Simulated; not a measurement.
## In2S3 (R-3c)

Method: DFT PBE, scalar-relativistic, plane waves, PAW.

Plane waves to 420 eV, a k mesh through Γ of 6×6×6 on the computed 10-atom cell and Gaussian smearing (0.01 eV); no spin polarisation.

The structure is relaxed at this level of theory with its symmetry kept. Whether it is the stable form of this composition wasn't checked.

The structure is trigonal, space group R-3c (No. 167). The conventional cell has a = 6.664 Å, b = 6.664 Å, c = 17.888 Å, α = 90.00°, β = 90.00°, γ = 120.00°. In (site symmetry 3) is surrounded by 6 S at 2.59 to 2.73 Å. S (site symmetry 2) has 4 In at 2.59 to 2.73 Å as nearest neighbours.

* Volume per atom: 22.93 Å³
* Formation energy from the elements' standard states (uncorrected): -0.532 eV/atom
* Kohn–Sham band gap: 0.25 eV, indirect from (0.000, 0.167, -0.167) to Γ
* Löwdin character of the top 1 eV of the valence band: S 3p 93 %
* Löwdin character of the lowest 1 eV of the conduction band: In 5s 46 %, S 3p 28 %, S 3s 19 %
* Electron masses at the edge by Cartesian direction of the standard setting (m_e; degenerate bands sorted by energy; no spin-orbit coupling): x: 0.060; y: 0.060; z: 0.062
* Hole masses at the edge by Cartesian direction of the standard setting (m_e; degenerate bands sorted by energy; no spin-orbit coupling): x: 0.52; y: 0.84; z: 0.93
* Bulk modulus: 70 GPa
* Its pressure derivative: 4.7
* Electronic dielectric constant xx, yy, zz of the standard setting (independent particles): 10.3, 10.3, 9.9
* Bader charges (e): In (4 in the cell) 1.32, S (6 in the cell) -0.88

Run times: 14 of the runs behind this took 22 s to 9.7 min of wall time each (median 73 s), on 1 to 10 threads of various Arm Neoverse and Intel Xeon processors (where recorded). Of these: PBE cell relaxation, 39 s on 2 threads; PBE fixed-volume relaxation (7 runs), 69 to 86 s each on 2 threads; PBE single point, 91 s on 2 threads. Each time covers all that its run computed. Some hosts were shared with other jobs. The program was a development build.
